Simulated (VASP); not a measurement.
BPO4:

```
CELL_PARAMETERS angstrom
-2.16600 2.16600 3.32000
2.16600 -2.16600 3.32000
2.16600 2.16600 -3.32000
ATOMIC_POSITIONS crystal
P 0.00000 0.00000 0.00000
O 0.00700 0.60900 0.87800
O 0.87100 0.99300 0.60200
O 0.73100 0.12900 0.12200
O 0.39100 0.26900 0.39800
B 0.75000 0.25000 0.50000
```

* Program: VASP 6.6.1
* Task: relaxation of cell and atoms
* Functional: LDA
* Potentials or basis: VASP PAW LDA potentials, release 64 (P, O, B)
* Cutoff: 600 eV
* k mesh: 9 × 9 × 9
* Occupations: fermi-dirac, width 0.05 eV
* Spin: no spin polarisation

At the start: pressure -1.9 GPa; volume 10.38 Å³/atom.

Q: Where does the relaxation end?

A: Over 17 steps the energy falls by 11.5 meV/atom and the volume is 10.23 Å³/atom (-1.5 %); space group I-4 (No. 82, to 0.05 Å).

The path:
```csv
step,energy change (eV),largest force (eV/Å),pressure (GPa),volume (Å³)
1,0.0000,1.4748,-1.91,62.30
2,0.3695,4.2319,9.65,61.19
3,-0.0615,0.2008,0.35,61.99
4,-0.0615,0.2044,0.40,61.98
5,-0.0661,0.0994,-0.66,62.15
6,-0.0666,0.0772,-1.06,62.22
7,-0.0679,0.0724,0.39,61.75
8,-0.0682,0.0305,-0.06,61.90
9,-0.0684,0.0263,-0.07,61.85
10,-0.0687,0.0210,-0.07,61.70
11,-0.0688,0.0470,-0.10,61.39
12,-0.0689,0.0339,-0.08,61.51
13,-0.0690,0.0220,-0.04,61.44
14,-0.0690,0.0204,-0.03,61.44
15,-0.0690,0.0092,0.08,61.40
16,-0.0690,0.0089,0.17,61.37
17,-0.0691,0.0039,0.08,61.37
```

Final structure:
```
CELL_PARAMETERS angstrom
-2.15304 2.15304 3.30983
2.15304 -2.15304 3.30983
2.15304 2.15304 -3.30983
ATOMIC_POSITIONS crystal
P 0.00000 0.00000 0.00000
O 0.01466 0.61376 0.88231
O 0.86765 0.98534 0.59910
O 0.73145 0.13235 0.11769
O 0.38624 0.26855 0.40090
B 0.75000 0.25000 0.50000
```

The LDA cell relaxation behind this (6 atoms in its input) took 9.9 min (wall time) on one MPI rank of Intel Xeon 6975P-C (Granite Rapids). Command: `mpirun -np 1 vasp_std > vasp.out`. The host was shared, so the time is rough.
